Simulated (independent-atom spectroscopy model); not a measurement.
# Neutron scattering length density of LiRuF₆

Material: LiRuF₆, density 3.828 g/cm³ (from a DFT-relaxed cell). Computed from tabulated neutron scattering lengths and cross sections; absorption goes as the wavelength, and magnetic scattering is left out.

Wavelength 0.5 Å.

```
Scattering length density                                : 4.05 × 10⁻⁶ Å⁻²
Critical q                                               : 0.0143 Å⁻¹
Absorption coefficient                                   : 0.211 cm⁻¹
Incoherent coefficient                                   : 0.0138 cm⁻¹
N × coherent cross section (no crystal structure)        : 0.319 cm⁻¹
1/e length, absorption and incoherent                    : 44.5 mm
X-ray scattering length density at Cu Kα (rₑNΣf₁, Henke) : 29.7 × 10⁻⁶ Å⁻²
```
